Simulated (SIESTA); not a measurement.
The system is SiC (Moissanite 3C).

```xyz
2
Lattice="0.0000 2.1790 2.1790 2.1790 0.0000 2.1790 2.1790 2.1790 0.0000" Properties=species:S:1:pos:R:3 pbc="T T T"
Si    0.0000    0.0000    0.0000
C     3.2685    3.2685    3.2685
```

Base run:

* Program: SIESTA 5.4.2
* Functional: PBE
* Potentials or basis: PseudoDojo 0.4 standard (PBE files)
* Basis: DZP (energy shift 0.003 Ry)
* Grid cutoff: 500 Ry
* Energy shift: 0.003 Ry
* k mesh: 10 × 10 × 10
* Occupations: fermi-dirac, width 0.05 eV
* Spin: no spin polarisation

Its results: band gap on the k mesh 1.35 eV, indirect (least direct gap 4.56 eV); pressure 6.2 GPa.

Problem. The run is repeated on the same cell with these changes: functional from PBE to PBEsol; potentials or basis from PseudoDojo 0.4 standard (PBE files) to PseudoDojo 0.4 standard (PBEsol files). What comes out?

Solution. Band gap on the k mesh 1.22 eV, indirect (least direct gap 4.46 eV); pressure 2.9 GPa.

Caveats: the basis of atomic orbitals isn't converged, which shifts pressures, moduli and gaps.

Cost: of two timed runs behind this (inputs of 2 atoms), the shorter needed 40 s of wall time and the longer 58 s, on one thread of Arm Neoverse V1. Of these: PBEsol band structure, 40 s. Launch command: `siesta SiC.fdf > SiC.out 2>&1`. The hosts were shared with other jobs.
